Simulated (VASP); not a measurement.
# YAs (Fm-3m) in VASP: phonons with PBE

Aim: the phonons of YAs with PBE.

Everything below comes from runs of VASP 6.6.1. Logs are shortened: lines on timing, memory, paths and dates and some standing lists are left out, and cuts for length are marked.

## Step 1: The structure

It takes space group Fm-3m (No. 225, cubic). Conventional cell: a = 5.825 Å, b = 5.825 Å, c = 5.825 Å, α = 90.00°, β = 90.00°, γ = 90.00°. Y (site symmetry m-3m) is surrounded by 6 As at 2.91 Å. Around As (site symmetry m-3m) lie 6 Y at 2.91 Å.

## Step 2: Phonons, PBE

File INCAR:

```
PREC = Accurate ; ENCUT = 520
EDIFF = 1E-8 ; ISMEAR = -1
SIGMA = 0.15 ; LREAL = False
LASPH = True ; NELM = 100
ALGO = Fast ; ISIF = 2
LWAVE = False ; LCHARG = False
GGA = PE ; NBANDS = 15
IBRION = 8 ; NSW = 1
```

File KPOINTS:

```
Automatic mesh
0
Gamma
  12 12 12
```

File POSCAR:

```
YAs
1.0
    0.0000000000      2.9123081021      2.9123081021
    2.9123081021      0.0000000000      2.9123081021
    2.9123081021      2.9123081021      0.0000000000
Y As
1 1
Direct
    0.5000000000      0.5000000000      0.5000000000
    0.0000000000      0.0000000000      0.0000000000
```

Potentials or basis: VASP PAW PBE potentials, release 64 (Y_sv, As).

Run with:

```sh
$ cat potpaw_PBE.64/Y_sv/POTCAR potpaw_PBE.64/As/POTCAR > POTCAR
$ mpirun -np 1 vasp_std > vasp.out
```

OUTCAR:

```text
PREC = Accurate
   ENCUT = 520
   EDIFF = 1E-8
   ISMEAR = -1
   LREAL = False
   LASPH = True
   NELM = 100
   ISIF = 2
   GGA = PE
   IBRION = 8
   NSW = 1

 ion  position               nearest neighbor table
   1  0.500  0.500  0.500-   2 2.91   2 2.91   2 2.91   2 2.91   2 2.91   2 2.91
   2  0.000  0.000  0.000-   1 2.91   1 2.91   1 2.91   1 2.91   1 2.91   1 2.91

  LATTYP: Found a face centered cubic cell.
 ALAT       =     5.8246162042

  Lattice vectors:

 A1 = (   0.0000000000,   2.9123081021,   2.9123081021)
 A2 = (   2.9123081021,   0.0000000000,   2.9123081021)
 A3 = (   2.9123081021,   2.9123081021,   0.0000000000)

Analysis of symmetry for initial positions (statically):
=====================================================================
 Subroutine PRICEL returns:
 Original cell was already a primitive cell.

 Routine SETGRP: Setting up the symmetry group for a
 face centered cubic supercell.

 Subroutine GETGRP returns: Found 48 space group operations
 (whereof 48 operations were pure point group operations)
 out of a pool of 48 trial point group operations.

The static configuration has the point symmetry O_h .

Analysis of symmetry for dynamics (positions and initial velocities):
=====================================================================
 Subroutine PRICEL returns:
 Original cell was already a primitive cell.

 Routine SETGRP: Setting up the symmetry group for a
 face centered cubic supercell.

 Subroutine GETGRP returns: Found 48 space group operations
 (whereof 48 operations were pure point group operations)
 out of a pool of 48 trial point group operations.

The dynamic configuration has the point symmetry O_h .

 Subroutine INISYM returns: Found 48 space group operations
 (whereof 48 operations are pure point group operations),
 and found     1 'primitive' translations

----------------------------------------------------------------------------------------

                                     Primitive cell

  volume of cell :      49.4017

  direct lattice vectors                    reciprocal lattice vectors
     0.000000000  2.912308102  2.912308102    -0.171685132  0.171685132  0.171685132
     2.912308102  0.000000000  2.912308102     0.171685132 -0.171685132  0.171685132
     2.912308102  2.912308102  0.000000000     0.171685132  0.171685132 -0.171685132

  length of vectors
     4.118625616  4.118625616  4.118625616     0.297367371  0.297367371  0.297367371

  position of ions in fractional coordinates (direct lattice)
     0.500000000  0.500000000  0.500000000
     0.000000000  0.000000000  0.000000000

  ion indices of the primitive-cell ions
   primitive index   ion index
                 1           1
                 2           2

----------------------------------------------------------------------------------------

 KPOINTS: Automatic mesh

Automatic generation of k-mesh.
 Grid dimensions read from file:
 generate k-points for:   12   12   12

 Generating k-lattice:

  Cartesian coordinates                     Fractional coordinates (reciprocal lattice)
    -0.014307094  0.014307094  0.014307094     0.083333333  0.000000000  0.000000000
     0.014307094 -0.014307094  0.014307094     0.000000000  0.083333333  0.000000000
     0.014307094  0.014307094 -0.014307094     0.000000000  0.000000000  0.083333333

  Length of vectors
     0.024780614  0.024780614  0.024780614

  Shift w.r.t. Gamma in fractional coordinates (k-lattice)
     0.000000000  0.000000000  0.000000000

 Subroutine IBZKPT returns following result:
 ===========================================

 Found     72 irreducible k-points:

 Following reciprocal coordinates:
            Coordinates               Weight
  0.000000  0.000000  0.000000      1.000000
  0.083333  0.000000  0.000000      8.000000
  0.166667  0.000000  0.000000      8.000000
  0.250000  0.000000  0.000000      8.000000
  0.333333  0.000000  0.000000      8.000000
  0.416667  0.000000  0.000000      8.000000
[... 16 lines left out ...]
  0.500000  0.166667  0.000000     24.000000
 -0.416667  0.166667  0.000000     24.000000
 [... further k-points ...]
   k-points           NKPTS =     72   k-points in BZ     NKDIM =     72   number of bands    NBANDS=     15
   number of dos      NEDOS =    301   number of ions     NIONS =      2
   total plane-waves  NPLWV =  32768
   dimension x,y,z NGX =    32 NGY =   32 NGZ =   32
   dimension x,y,z NGXF=    64 NGYF=   64 NGZF=   64
   ions per type =               1   1
   NGX,Y,Z   is equivalent  to a cutoff of  12.92, 12.92, 12.92 a.u.
   NGXF,Y,Z  is equivalent  to a cutoff of  25.83, 25.83, 25.83 a.u.
 SYSTEM =  unknown system
   PREC   = accura    normal or accurate (medium, high low for compatibility)
   ISTART =      0    job   : 0-new  1-cont  2-samecut
   ICHARG =      2    charge: 1-file 2-atom 10-const
   ISPIN  =      1    spin polarized calculation?
   LNONCOLLINEAR =      F non collinear calculations
   LSORBIT =      F    spin-orbit coupling
   LASPH  =      T    aspherical Exc in radial PAW
   ENCUT  =  520.0 eV  38.22 Ry    6.18 a.u.   7.66  7.66  7.66*2*pi/ulx,y,z
   NELM   =    100;   NELMIN=  2; NELMDL= -5     # of ELM steps
   EDIFF  = 0.1E-07   stopping-criterion for ELM
   LREAL  =      F    real-space projection
   EDIFFG = 0.1E-06   stopping-criterion for IOM
   NSW    =      1    number of steps for IOM
   IBRION =      8    ionic relax: 0-MD 1-quasi-New 2-CG
   NFREE  =      0    steps in history (QN), initial steepest desc. (CG)
   ISIF   =      2    stress and relaxation
   ISYM   =      2    0-nonsym 1-usesym 2-fastsym
   POTIM  = 0.5000    time-step for ionic-motion
   TEBEG  =    0.0;   TEEND  =   0.0 temperature during run
   PSTRESS=    0.0 pullay stress
   NELECT =      16.0000    total number of electrons
   NUPDOWN=      -1.0000    fix difference up-down
   EMIN   =  10.00;   EMAX   =-10.00  energy-range for DOS
   EFERMI =   0.00;   METHOD = LEGACY
   ISMEAR =    -1;   SIGMA  =   0.15  broadening in eV -4-tet -1-fermi 0-gaus
   EFERMI_NEDOS =   21; number of points for ismear=-14 and -15
   IALGO  =     68    algorithm
   IMIX   =      4    mixing-type and parameters
     AMIX     =   0.40;   BMIX     =  1.00
     AMIX_MAG =   1.60;   BMIX_MAG =  1.00
  volume/ion in A,a.u.               =      24.70       166.69
  Fermi-wavevector in a.u.,A,eV,Ry     =   1.124262  2.124547 17.197287  1.263965
  Thomas-Fermi vector in A             =   2.260933
   LORBIT       =      0    0 simple, 1 ext, 2 COOP (PROOUT), +10 PAW based schemes
   GGA     = PE    functional components
   LHFCALC =     F    Hartree Fock is set to
   AEXX    =    0.0000 exact exchange contribution
   IVDW    =     0    specifies the selected vdW correction
   LEPSILON=     F    determine dielectric tensor
   LRPA    =     F    only Hartree local field effects (RPA)
 non-spin polarized calculation
 RMM-DIIS sequential band-by-band and
  energy-cutoff  :      520.00
  volume of cell :       49.40
 maximum number of plane-waves:      1363
   NGX = 15   NGY = 15   NGZ = 15

--------------------------------------- Ionic step        1  -------------------------------------------

 number of electron      16.0000000 magnetization

 Free energy of the ion-electron system (eV)
  ---------------------------------------------------
  ext. energy  EPLUGINS =         0.00000000
  ---------------------------------------------------
  free energy    TOTEN  =       -14.24513115 eV

  energy without entropy =      -14.22564908  energy(sigma->0) =      -14.23539011

 E-fermi :   3.9937     XC(G=0):  -9.9582

 val. band max:        3.9178205502   @ k =   0.3333   0.3333   0.0000
 cond. band min:       4.0283625549   @ k =   0.0833   0.0000   0.0000
 fundamental gap:      0.1105420046
 Fermi energy:         3.9937079358

 k-point     1 :       0.0000    0.0000    0.0000
  band No.  band energies     occupation
      1     -38.4751      2.00000
      2     -18.4103      2.00000
      3     -18.4103      2.00000
      4     -18.4103      2.00000
      5      -6.9378      2.00000
      6       4.4607      0.08515
      7       4.4607      0.08515
      8       4.4607      0.08515
      9       5.3854      0.00019
     10       5.3854      0.00019
     11       5.3854      0.00019
     12       6.1211      0.00000
     13       6.1211      0.00000
     14       7.5942      0.00000
[... 401 lines left out ...]
      2     -18.5870      2.00000
      3     -18.4592      2.00000
      4     -18.4323      2.00000
      5      -5.6141      2.00000
      6       0.0888      2.00000
      7       1.8670      2.00000
      8       2.1086      1.99999
      9       6.9723      0.00000
     10       7.4819      0.00000
     11       7.5458      0.00000
     12       9.0900      0.00000
     13       9.9189      0.00000
     14      10.6558      0.00000
     15      12.6374      0.00000

 [... further k-points ...]
[... 5 lines left out ...]
  --------------------------------------------------------------------------------------
  -------------------------------------------------------------------------------------
  Total        0.0159296      0.0159296      0.0159296      0.0000000      0.0000000      0.0000000
  in kB        0.5166237      0.5166237      0.5166237      0.0000000      0.0000000      0.0000000
  external PRESSURE =       0.5166237 kB  Pullay stress =       0.0000000 kB

 VOLUME and BASIS-vectors are now :
 -----------------------------------------------------------------------------
  energy-cutoff  :      520.00
  volume of cell :       49.40
      direct lattice vectors                 reciprocal lattice vectors
     0.000000000  2.912308102  2.912308102    -0.171685132  0.171685132  0.171685132
     2.912308102  0.000000000  2.912308102     0.171685132 -0.171685132  0.171685132
     2.912308102  2.912308102  0.000000000     0.171685132  0.171685132 -0.171685132

 POSITION                                       TOTAL-FORCE (eV/Angst)
 -----------------------------------------------------------------------------------
      2.91231      2.91231      2.91231        -0.000000      0.000000      0.000000
      0.00000      0.00000      0.00000         0.000000     -0.000000     -0.000000
 -----------------------------------------------------------------------------------
    total drift:                                0.000000     -0.000000      0.000000

  FREE ENERGIE OF THE ION-ELECTRON SYSTEM (eV)
  ---------------------------------------------------
  free  energy   TOTEN  =       -14.2451311463 eV

  energy  without entropy=      -14.2256490765  energy(sigma->0) =      -14.23539011

[... ionic steps 2 to 3 ...]

--------------------------------------- Ionic step        4  -------------------------------------------

------------------------ aborting loop because EDIFF is reached ----------------------------------------

[... ionic steps 5 to 6 ...]

--------------------------------------- Ionic step        7  -------------------------------------------

 Free energy of the ion-electron system (eV)
  ---------------------------------------------------
  ---------------------------------------------------
  free energy    TOTEN  =        -0.04723533 eV

  energy without entropy =       -0.04723533

------------------------ aborting loop because EDIFF is reached ----------------------------------------

 INTERNAL STRAIN TENSOR  FOR ION    2  DIRECTION 1   (eV/Angst):
 -----------------------------------------------------------------------------
    -0.01310 -0.00000 -0.00000
    -0.00000  0.00656  0.00000
     0.00000  0.00000  0.00656

 INTERNAL STRAIN TENSOR FOR ION    2 for displacements in x,y,z  (eV/Angst):
          X           Y           Z          XY          YZ          ZX
  --------------------------------------------------------------------------------
  x     0.00000     0.00000     0.00000     0.00000     0.00000     0.00000
  y     0.00000     0.00000     0.00000     0.00000     0.00000     0.00000
  z     0.00000     0.00000     0.00000     0.00000     0.00000     0.00000

 SECOND DERIVATIVES (NOT SYMMETRIZED)
 ------------------------------------
               1X          1Y          1Z          2X          2Y          2Z
  1X    -4.759121    0.000000    0.000000    4.759121    0.000000    0.000000
  1Y     0.000000   -4.759121    0.000000    0.000000    4.759121    0.000000
  1Z     0.000000    0.000000   -4.759121    0.000000    0.000000    4.759121
  2X     4.749324    0.000000    0.000000   -4.749324    0.000000    0.000000
  2Y     0.000000    4.749324    0.000000    0.000000   -4.749324    0.000000
  2Z     0.000000    0.000000    4.749324    0.000000    0.000000   -4.749324

 Eigenvectors and eigenvalues of the dynamical matrix
 ----------------------------------------------------

   1 f  =    5.345585 THz    33.587304 2PiTHz  178.309538 cm-1    22.107555 meV
             X         Y         Z           dx          dy          dz
      2.912308  2.912308  2.912308     0.182294    0.244240    0.604110
      0.000000  0.000000  0.000000    -0.198374   -0.265784   -0.657399
[... 21 lines left out ...]
   6 f/i=    0.002744 THz     0.017243 2PiTHz    0.091538 cm-1     0.011349 meV
             X         Y         Z           dx          dy          dz
      2.912308  2.912308  2.912308     0.216062   -0.546567   -0.443564
      0.000000  0.000000  0.000000     0.198548   -0.502261   -0.407609

--------------------------------------------------------------------------------------------------------

 ELASTIC MODULI CONTR FROM IONIC RELAXATION (kBar)
 Direction    XX          YY          ZZ          XY          YZ          ZX
 --------------------------------------------------------------------------------
 XX           0.0000      0.0000      0.0000      0.0000      0.0000      0.0000
 YY           0.0000      0.0000      0.0000      0.0000      0.0000      0.0000
 ZZ           0.0000      0.0000      0.0000      0.0000      0.0000      0.0000
 XY           0.0000      0.0000      0.0000      0.0000      0.0000      0.0000
 YZ           0.0000      0.0000      0.0000      0.0000      0.0000      0.0000
 ZX           0.0000      0.0000      0.0000      0.0000      0.0000      0.0000
 --------------------------------------------------------------------------------
```

It took 5 min on 1 thread of Intel Xeon 6975P-C (Granite Rapids), shared host; peak memory 0.45 GiB.

What came out:

| Item | Value |
| --- | --- |
| Highest phonon frequency at Γ, LO-TO splitting left out | 178 cm⁻¹ |

Phonon frequencies in cm⁻¹ (negative: imaginary):
| q point | frequencies |
| --- | --- |
| (0.000, 0.000, 0.000) | 0 0 0 178 178 178 |
